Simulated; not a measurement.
# Where the states of TaN lie

```cif
data_structure
_symmetry_space_group_name_H-M 'P-6m2'
_symmetry_Int_Tables_number 187
_cell_length_a 2.9399
_cell_length_b 2.9399
_cell_length_c 2.8902
_cell_angle_alpha 90.000
_cell_angle_beta 90.000
_cell_angle_gamma 120.000
_cell_volume 21.63
loop_
_atom_site_label
_atom_site_type_symbol
_atom_site_symmetry_multiplicity
_atom_site_Wyckoff_symbol
_atom_site_fract_x
_atom_site_fract_y
_atom_site_fract_z
_atom_site_occupancy
Ta1 Ta 1 b 0.00000 0.00000 0.50000 1
N1 N 1 e 0.66667 0.33333 0.00000 1
```

The runs use the primitive cell with vectors (2.940, 0.000, 0.000), (-1.470, 2.546, 0.000), (0.000, 0.000, 2.890) Å, to which the k mesh refers.

The cell is the one relaxed in the Materials Project (mp-1459), not relaxed further here; entries there can be hypothetical.

No spin–orbit coupling, which matters for the heavy atoms here.

Method: DFT, r2SCAN, all-electron LAPW, scalar-relativistic.

Sampling and basis: a Γ-centred 13×13×11 k mesh, Fermi–Dirac smearing of 0.05 eV, basis error target 1 meV/atom, no spin polarisation.

States per eV and cell, averaged over 0.4 eV, from -9.4 to 3.2 eV, with energies (bin centres) from the Fermi level; empty bins are left out. The partial columns, the largest 4 alone, are projections on Löwdin-orthogonalised atomic shells (those that the program's projection atoms carry: the occupied ones and, for some elements, an empty d or f shell; other empty shells have no column), summed over atoms of an element. Weights on diffuse s and p shells depend on that basis and aren't pure angular character.

```tsv
E (eV)	total	Ta 5d	N 2p	Ta 6s	N 2s
-9.3	0.04	0.01	0.02	0.01	0.00
-8.9	0.08	0.02	0.04	0.01	0.00
-8.5	0.37	0.10	0.20	0.04	0.01
-8.1	1.19	0.39	0.66	0.09	0.02
-7.7	1.94	0.66	1.09	0.13	0.02
-7.3	0.79	0.25	0.45	0.06	0.02
-6.9	0.77	0.24	0.46	0.03	0.01
-6.5	0.84	0.25	0.53	0.03	0.02
-6.1	1.01	0.28	0.66	0.03	0.01
-5.7	1.59	0.47	1.05	0.03	0.01
-5.3	1.65	0.47	1.11	0.02	0.01
-4.9	1.89	0.47	1.35	0.02	0.01
-4.5	1.90	0.47	1.37	0.01	0.01
-4.1	0.85	0.22	0.61	0.00	0.00
-3.7	0.11	0.03	0.07	0.00	0.00
-3.3	0.15	0.09	0.05	0.00	0.00
-2.9	0.39	0.30	0.07	0.01	0.00
-2.5	0.45	0.36	0.07	0.01	0.00
-2.1	0.59	0.48	0.08	0.01	0.01
-1.7	1.40	1.16	0.12	0.08	0.01
-1.3	0.98	0.79	0.11	0.04	0.01
-0.9	0.84	0.67	0.10	0.02	0.01
-0.5	0.15	0.13	0.02	0.00	0.00
-0.1	0.03	0.02	0.00	0.00	0.00
0.3	0.08	0.07	0.00	0.00	0.00
0.7	0.13	0.12	0.00	0.00	0.00
1.1	0.21	0.19	0.01	0.00	0.00
1.5	0.72	0.60	0.09	0.01	0.02
1.9	0.93	0.73	0.14	0.01	0.02
2.3	1.09	0.82	0.19	0.02	0.03
2.7	1.24	0.94	0.18	0.02	0.05
3.1	1.51	1.20	0.18	0.02	0.07
```

Q: Which of the resolved shells contributes most within 0.3 eV of the Fermi level?

A: Ta 5d, with 96 % of all states there; N 2p follows with 3 %.

Q: Where is the centre of the filled Ta 5d states between -14 eV and the top of the filled states?

A: -4.02 eV from the Fermi level.

Time and hardware: the run behind this (2 atoms in its input) needed 2 min of wall time on one thread (processor not recorded). The program was a development build.
